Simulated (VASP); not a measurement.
The system is NbB2.

```
CELL_PARAMETERS angstrom
3.08600 0.00000 0.00000
-1.54300 2.67255 0.00000
0.00000 0.00000 3.30600
ATOMIC_POSITIONS crystal
Nb 0.00000 0.00000 0.00000
B 0.33333 0.66667 0.50000
B 0.66667 0.33333 0.50000
```

- Program: VASP 6.6.1
- Task: relaxation of cell and atoms
- Functional: PBEsol
- Dispersion: D3(BJ)
- Potentials or basis: VASP PAW PBE potentials, release 64 (Nb_sv, B)
- Cutoff: 520 eV
- k mesh: 15 × 15 × 12
- Occupations: gaussian, width 0.1 eV
- Spin: no spin polarisation

At the start: pressure -7.1 GPa; volume 9.09 Å³/atom.

Question: How do energy, volume and symmetry change on relaxing?

Answer: Over 9 steps the energy falls by 5.4 meV/atom and the volume is 8.87 Å³/atom (-2.4 %); space group P6/mmm (No. 191, to 0.05 Å).

Step by step:
| step | energy change (eV) | largest force (eV/Å) | pressure (GPa) | volume (Å³) |
| --- | --- | --- | --- | --- |
| 1 | 0.0000 | 0.0000 | -7.10 | 27.27 |
| 2 | 0.0173 | 0.0000 | 11.96 | 25.71 |
| 3 | -0.0152 | 0.0000 | 0.13 | 26.62 |
| 4 | -0.0152 | 0.0000 | 0.28 | 26.61 |
| 5 | -0.0161 | 0.0000 | 0.15 | 26.61 |
| 6 | -0.0161 | 0.0000 | 0.12 | 26.61 |
| 7 | -0.0161 | 0.0000 | 0.11 | 26.61 |
| 8 | -0.0161 | 0.0000 | -0.15 | 26.63 |
| 9 | -0.0161 | 0.0000 | 0.00 | 26.62 |

Final structure:
```yaml
crystal:
  lattice:
    - [3.07186, 0.00000, 0.00000]
    - [-1.53593, 2.66030, 0.00000]
    - [0.00000, 0.00000, 3.25741]
  atoms:
    - { symbol: Nb, position: [0.00000, 0.00000, 0.00000] }
    - { symbol: B, position: [0.33333, 0.66667, 0.50000] }
    - { symbol: B, position: [0.66667, 0.33333, 0.50000] }
```

Caveat: the PAW data sets were made with another functional, which shifts forces and pressure a little; pairwise dispersion overbinds metals, which lowers pressure and volume.

Time and hardware: the PBEsol+D3(BJ) cell relaxation behind this (3 atoms in its input) took 69 s on 4 MPI ranks of Intel Xeon Platinum 8488C (Sapphire Rapids). Launch command: `mpirun -np 4 vasp_std > vasp.out`. The host was shared, so the time is rough.
